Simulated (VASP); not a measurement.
Input of a VASP 6.6.1 run:

File INCAR:

```
SYSTEM = HfSi2
  PREC = Accurate
  ENCUT = 520
  EDIFF = 1E-7
  ISMEAR = -1
  SIGMA = 0.05
  LREAL = .False.
  LASPH = .True.
  NELM = 80
  ALGO = Normal
  ISIF = 2
  LWAVE = .False.
  LCHARG = .True.
  GGA = PE
  LELF = .True.
  LVHAR = .True.
  NBANDS = 27
```

File KPOINTS:

```
Automatic mesh
0
Gamma
  8 8 7
  0 0 0
```

POSCAR

```
HfSi2
1.0
    1.8360000000     -7.2850000000      0.0000000000
    1.8360000000      7.2850000000      0.0000000000
    0.0000000000      0.0000000000      3.6410000000
Hf Si
2 4
Direct
    0.1313060000      0.9188760000      0.2336950000
    0.8919710000      0.1022590000      0.7478790000
    0.7507300000      0.2564230000      0.2545630000
    0.2448590000      0.7445100000      0.7535660000
    0.4409730000      0.5645910000      0.2472050000
    0.5545070000      0.4438490000      0.7487600000
```

Potentials or basis: VASP PAW PBE potentials, release 64 (Hf_pv, Si).

Run with:

```console
$ cat potpaw_PBE.64/Hf_pv/POTCAR potpaw_PBE.64/Si/POTCAR > POTCAR
$ mpirun -np 1 vasp_std > vasp.out
```

Task: Predict the band gap on the k mesh.

Result: None (metal or under the smearing width).

Task: What does it give for the largest force?

Result: 1.476 eV/Å.

Task: Predict the pressure.

Result: 1.6 GPa.

Forces on the atoms (eV/Å):
```
Hf  -1.226  0.356  0.740
Hf   0.295  0.203  0.046
Si   0.074 -0.338 -0.139
Si   0.203 -0.039 -0.164
Si  -0.141 -0.727  0.018
Si   0.795  0.545 -0.501
```

The run has no spin-orbit coupling, so splittings on Hf are missing.

Time and hardware: the PBE single point behind this (6 atoms in its input) took 7.8 min of wall time on one MPI rank of Intel Xeon Platinum 8559C (Emerald Rapids). The host was shared, so the time is rough.
